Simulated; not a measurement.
## Al$_{6}$Cd$_{3}$S$_{11}$: nudged elastic band, vacancy jump

These are results of DFT PBE, scalar-relativistic, plane waves, PAW, not measurements. Settings: plane waves to 420 eV, k-mesh 4×4×4 (Γ-centred), Gaussian smearing 0.05 eV. No spin polarisation.

3 inner image(s), climbing default, force tolerance 0.05 eV/Å, at most 60 iterations, fixed cell. The cell carries a charge of +2 e on a uniform background, with no finite-size correction, so the barrier is rough in so small a cell.

Time: 13 min on 4 threads of INTEL(R) XEON(R) PLATINUM 8581C CPU @ 2.30GHz (Emerald Rapids), on a shared host, peak memory 4.6 GiB.

Command:
```bash
dft run input.yaml --threads 4 --pin off --max-ram 9216MiB --backend cpu --events-out ev --progress --plain --runs-dir out
```

Input:
```yaml
crystal:
  lattice:
    - [2.8175422619, -2.8175422619, -5.1369389462]
    - [-5.6350845237, -5.6350845237, 0.0]
    - [-2.8175422619, 8.4526267856, -5.1369389462]
  atoms:
    - { symbol: Al, position: [0.211125225, 0.5026907942, 0.3717540364] }
    - { symbol: Al, position: [0.8367427083, 0.0884160755, 0.6596971736] }
    - { symbol: Al, position: [0.4934963049, 0.7406156622, 0.9978056792] }
    - { symbol: Al, position: [-0.0090460127, -0.0619153587, -0.0763979881] }
    - { symbol: Al, position: [0.674143511, 0.6662733983, 0.3375289701] }
    - { symbol: Al, position: [0.3385290043, 0.3400435034, 0.6723972129] }
    - { symbol: Cd, position: [0.5836535327, 0.1598172588, 0.3529668489] }
    - { symbol: Cd, position: [0.3505326337, 0.8587512554, 0.674126444] }
    - { symbol: Cd, position: [0.0138098581, 0.4728810949, -0.0032914539] }
    - { symbol: S, position: [0.4818444032, 0.3929554114, 0.2496947579] }
    - { symbol: S, position: [0.1543551117, 0.0699204097, 0.5764074764] }
    - { symbol: S, position: [0.812532118, 0.7016999612, 0.9159474226] }
    - { symbol: S, position: [0.9963810986, 0.6308092747, 0.2644654318] }
    - { symbol: S, position: [0.6712817298, 0.3114947354, 0.6105043737] }
    - { symbol: S, position: [0.3322967235, 0.964768705, 0.9437356794] }
    - { symbol: S, position: [0.8169308791, 0.1648449403, 0.8985611958] }
    - { symbol: S, position: [0.4863706949, 0.8348280991, 0.2367029587] }
    - { symbol: S, position: [0.1588273562, 0.5332989894, 0.5874404858] }
    - { symbol: S, position: [0.7023143914, 0.7981959306, 0.5768890152] }
    - { symbol: S, position: [0.3675479275, 0.4508389212, 0.9117464757] }
total_charge: 2
basis:
  ecutwfc: 420
kpoints:
  mp_grid: { grid: [4, 4, 4] }
hamiltonian:
  xc: pbe
scf:
  occupations: { method: gaussian, width: 0.05 }
output:
  forces: true
neb:
  images: 3
  f_tol: 0.05
  max_iterations: 60
  order_check: false
  final_atoms:
    - { symbol: Al, position: [0.1419768943, 0.395491817, 0.2636168609] }
    - { symbol: Al, position: [0.8635134492, 0.0784559522, 0.6635068587] }
    - { symbol: Al, position: [0.4871203214, 0.7557775192, 1.009510709] }
    - { symbol: Al, position: [-0.0251156422, -0.0068799147, -0.0040242349] }
    - { symbol: Al, position: [0.6557945882, 0.6717160572, 0.3317585286] }
    - { symbol: Al, position: [0.3986509361, 0.2942403278, 0.7045952091] }
    - { symbol: Cd, position: [0.6491164919, 0.1621912546, 0.3370339566] }
    - { symbol: Cd, position: [0.4037445148, 0.8825136311, 0.6988279033] }
    - { symbol: Cd, position: [-0.0358787315, 0.5012609607, -0.012862328] }
    - { symbol: S, position: [0.4798451132, 0.3985415459, 0.2575022766] }
    - { symbol: S, position: [0.1822409319, 0.0617857013, 0.5781524488] }
    - { symbol: S, position: [0.7872696839, 0.7283953456, 0.9071066278] }
    - { symbol: S, position: [0.9866194333, 0.6399387916, 0.2627558828] }
    - { symbol: S, position: [0.6943173067, 0.3012765082, 0.610573588] }
    - { symbol: S, position: [0.3101391915, 0.9587809701, 0.9423443771] }
    - { symbol: S, position: [0.813479927, 0.1754218289, 0.8965465496] }
    - { symbol: S, position: [0.4713962645, 0.8527219287, 0.2463915783] }
    - { symbol: S, position: [0.0103440548, 0.1285605842, 0.2393204565] }
    - { symbol: S, position: [0.7227576274, 0.7874949204, 0.5728308734] }
    - { symbol: S, position: [0.3423586888, 0.4681406462, 0.9224694369] }
```

Output (its end):
```
...
    - { symbol: Al, position: [0.6799547070720267, 0.6845572786835807, 0.3356929346644789] }
    - { symbol: Al, position: [0.336047474238225, 0.2941783544550884, 0.6669549288968759] }
    - { symbol: Cd, position: [0.698791503719126, 0.19504222029731455, 0.34375994119887227] }
    - { symbol: Cd, position: [0.3871407473492566, 0.88802765170023, 0.7108285328379432] }
    - { symbol: Cd, position: [-0.02275062436492465, 0.49568066942283145, 0.0024950659069009323] }
    - { symbol: S, position: [0.5126239421139109, 0.409109041113661, 0.24081659887531792] }
    - { symbol: S, position: [0.14364079916781392, 0.0383299202319282, 0.5902377880330651] }
    - { symbol: S, position: [0.7870655952841255, 0.7124121330552865, 0.9080107688154186] }
    - { symbol: S, position: [1.0149978392042829, 0.6617002666963111, 0.2712336913117043] }
    - { symbol: S, position: [0.6600055876075666, 0.2971822392192103, 0.6133600355032053] }
    - { symbol: S, position: [0.31608750655954465, 0.9808174799117395, 0.9640666400475154] }
    - { symbol: S, position: [0.7983814948156791, 0.17671781716025356, 0.9124925621478135] }
    - { symbol: S, position: [0.5105910266527808, 0.8747624234578137, 0.2515363408376402] }
    - { symbol: S, position: [0.08978236508510529, 0.22153698134243316, 0.3606692911401569] }
    - { symbol: S, position: [0.7020199115159598, 0.7858823069646625, 0.5807480767015538] }
    - { symbol: S, position: [0.3194348037866921, 0.4763763436403571, 0.895177661776619] }
```

The run converged.

Final band:

| image | s (Å) | ΔE (eV) |
| --- | --- | --- |
| 0 | 0.000 | 0.000 |
| 1 | 1.657 | 0.720 |
| 2 | 3.314 | 1.427 |
| 3 | 4.305 | 0.533 |
| 4 | 5.296 | 0.072 |

Highest image over the start 1.427 eV, over the end 1.355 eV. The order of the saddle wasn't checked, and a path that keeps a symmetry can read too high.

By iteration:

| iteration | largest band force component (eV/Å) | highest image (eV) |
| --- | --- | --- |
| 1 | 14.811 | 4.469 |
| 2 | 3.275 | 1.988 |
| 3 | 1.328 | 1.414 |
| 4 | 0.484 | 1.140 |
| 5 | 0.583 | 1.224 |
| 6 | 0.573 | 1.345 |
| 7 | 0.255 | 1.444 |
| 8 | 0.215 | 1.434 |
| 9 | 0.067 | 1.429 |
| 10 | 0.024 | 1.427 |

Images of the last band (Å, true forces in eV/Å):

```xyz
20
Lattice="2.818 -2.818 -5.137 -5.635 -5.635 0.000 -2.818 8.453 -5.137" Properties=species:S:1:pos:R:3:forces:R:3 pbc="T T T" image=0 dE_eV=0.0000
Al   -3.285   -0.285   -2.994    0.002   -0.010    0.010
Al    0.001    2.720   -7.687   -0.005    0.006    0.000
Al   -5.594    2.870   -7.661   -0.001   -0.001    0.006
Al    0.539   -0.271    0.439   -0.006   -0.005    0.002
Al   -2.806   -2.801   -5.197    0.000   -0.006   -0.011
Al   -2.857    2.814   -5.193   -0.001    0.008   -0.009
Cd   -0.251    0.438   -4.811   -0.004    0.001    0.002
Cd   -5.751   -0.129   -5.264   -0.005    0.002   -0.002
Cd   -2.617   -2.731   -0.054   -0.005   -0.006    0.000
S    -1.560   -1.461   -3.758   -0.008    0.003    0.007
S    -1.583    4.043   -3.754    0.004    0.002    0.008
S    -4.246    1.499   -8.879    0.001    0.005   -0.007
S    -1.492   -4.127   -6.477    0.015    0.000    0.004
S    -1.584    1.514   -6.584   -0.004   -0.004    0.006
S    -7.159    1.604   -6.555    0.005   -0.001   -0.006
S    -1.159    4.365   -8.812    0.007    0.000    0.000
S    -4.001   -4.074   -3.714    0.000    0.005    0.000
S    -4.213    1.513   -3.834    0.001    0.001   -0.009
S    -4.145   -1.600   -6.571    0.006   -0.004    0.006
S    -4.074    4.131   -6.572   -0.001    0.002   -0.006
20
Lattice="2.818 -2.818 -5.137 -5.635 -5.635 0.000 -2.818 8.453 -5.137" Properties=species:S:1:pos:R:3:forces:R:3 pbc="T T T" image=1 dE_eV=0.7205
Al   -3.016   -0.474   -2.900   -0.060   -0.016   -0.083
Al   -0.005    2.912   -7.666    0.022   -0.014    0.013
Al   -5.658    2.931   -7.648    0.031    0.003    0.015
Al    0.429   -0.160    0.468    0.056   -0.017    0.045
Al   -2.833   -2.948   -5.304    0.034   -0.005   -0.020
Al   -2.708    2.869   -4.947   -0.037   -0.061    0.084
Cd   -0.233    0.056   -5.242   -0.024    0.059    0.043
Cd   -5.884   -0.094   -5.502    0.010   -0.007    0.039
Cd   -2.734   -2.734    0.067    0.050   -0.006   -0.003
S    -1.471   -1.730   -3.905    0.037   -0.003   -0.007
S    -1.482    4.338   -3.715    0.012    0.009    0.024
S    -4.263    1.472   -8.703    0.025    0.003    0.012
S    -1.541   -4.328   -6.606    0.031   -0.005    0.002
S    -1.564    1.709   -6.536    0.015    0.003   -0.001
S    -7.281    1.731   -6.540    0.018    0.002    0.012
S    -1.266    4.484   -8.778    0.016    0.004    0.011
S    -4.099   -4.259   -3.937    0.029   -0.016    0.006
S    -3.294    1.653   -3.073   -0.303    0.044   -0.195
S    -4.073   -1.476   -6.564    0.005    0.011    0.010
S    -4.180    4.018   -6.303    0.033    0.010   -0.008
20
Lattice="2.818 -2.818 -5.137 -5.635 -5.635 0.000 -2.818 8.453 -5.137" Properties=species:S:1:pos:R:3:forces:R:3 pbc="T T T" image=2 dE_eV=1.4270
Al   -2.782   -0.444   -2.514    0.000    0.015    0.004
Al   -0.024    2.910   -7.693   -0.005   -0.020    0.008
Al   -5.749    2.937   -7.698    0.012    0.010    0.008
Al    0.259   -0.077    0.347    0.007    0.003    0.003
Al   -2.888   -2.936   -5.217   -0.013    0.006    0.000
Al   -2.590    3.033   -5.152    0.008    0.001    0.007
Cd   -0.099   -0.162   -5.356   -0.003   -0.007    0.013
Cd   -5.916   -0.087   -5.640    0.000    0.009   -0.010
Cd   -2.864   -2.708    0.104    0.002    0.007    0.005
S    -1.540   -1.714   -3.870    0.004    0.003   -0.001
S    -1.474    4.368   -3.770   -0.008   -0.011   -0.003
S    -4.355    1.443   -8.708   -0.007   -0.006   -0.002
S    -1.633   -4.296   -6.607    0.010   -0.001   -0.006
S    -1.543    1.650   -6.541    0.001    0.007   -0.012
S    -7.353    1.731   -6.576   -0.003   -0.001    0.007
S    -1.317    4.468   -8.789   -0.009    0.001   -0.003
S    -4.199   -4.242   -3.915    0.001    0.006   -0.001
S    -2.012    1.547   -2.314   -0.001   -0.020   -0.009
S    -4.087   -1.498   -6.590    0.011   -0.001    0.003
S    -4.307    3.982   -6.239   -0.008   -0.002   -0.010
20
Lattice="2.818 -2.818 -5.137 -5.635 -5.635 0.000 -2.818 8.453 -5.137" Properties=species:S:1:pos:R:3:forces:R:3 pbc="T T T" image=3 dE_eV=0.5328
Al   -2.658   -0.488   -2.348    0.131   -0.063    0.193
Al    0.020    2.913   -7.730    0.015   -0.001   -0.099
Al   -5.723    2.892   -7.704   -0.021   -0.061   -0.048
Al   -0.008    0.119    0.082   -0.437    0.295   -0.432
Al   -2.878   -2.916   -5.183   -0.042    0.036   -0.005
Al   -2.553    3.145   -5.337    0.004    0.159   -0.307
Cd   -0.060   -0.096   -5.242    0.012    0.097    0.116
Cd   -5.885   -0.097   -5.599   -0.006   -0.004    0.015
Cd   -2.871   -2.719    0.190   -0.062   -0.011    0.084
S    -1.530   -1.669   -3.844   -0.027    0.070   -0.001
S    -1.479    4.245   -3.746   -0.053   -0.171   -0.009
S    -4.411    1.388   -8.772   -0.132   -0.082   -0.141
S    -1.612   -4.257   -6.583   -0.026    0.059   -0.007
S    -1.497    1.628   -6.558    0.021   -0.027   -0.075
S    -7.283    1.702   -6.540    0.055   -0.033    0.010
S    -1.282    4.446   -8.806    0.002   -0.027   -0.066
S    -4.168   -4.197   -3.851   -0.009    0.068    0.050
S    -1.535    1.287   -1.711    0.649   -0.367    0.851
S    -4.062   -1.510   -6.574   -0.007   -0.014   -0.020
S    -4.318    4.029   -6.285   -0.068    0.077   -0.107
20
Lattice="2.818 -2.818 -5.137 -5.635 -5.635 0.000 -2.818 8.453 -5.137" Properties=species:S:1:pos:R:3:forces:R:3 pbc="T T T" image=4 dE_eV=0.0719
Al   -2.571   -0.400   -2.084    0.000    0.002   -0.001
Al    0.121    2.733   -7.844    0.003    0.005   -0.009
Al   -5.731    2.902   -7.688    0.006   -0.003    0.007
Al   -0.021    0.076    0.150    0.002    0.002    0.001
Al   -2.872   -2.829   -5.073    0.003    0.006   -0.002
Al   -2.520    3.174   -5.667   -0.008    0.007    0.002
Cd   -0.035    0.106   -5.066    0.004   -0.003    0.002
Cd   -5.804   -0.204   -5.664    0.001    0.004    0.000
Cd   -2.889   -2.832    0.250    0.001   -0.001    0.005
S    -1.619   -1.421   -3.788   -0.001   -0.002   -0.003
S    -1.464    4.025   -3.906    0.006   -0.001   -0.003
S    -4.442    1.345   -8.704    0.001   -0.002   -0.001
S    -1.567   -4.165   -6.418   -0.006   -0.002   -0.004
S    -1.462    1.507   -6.703    0.003   -0.004    0.000
S    -7.184    1.689   -6.434   -0.002    0.002   -0.001
S    -1.223    4.298   -8.784   -0.007   -0.001    0.003
S    -4.171   -4.051   -3.687   -0.002   -0.003    0.004
S    -1.370    1.269   -1.283   -0.003   -0.004    0.000
S    -4.015   -1.632   -6.655    0.002    0.000    0.003
S    -4.272    4.195   -6.497   -0.002   -0.003   -0.003
```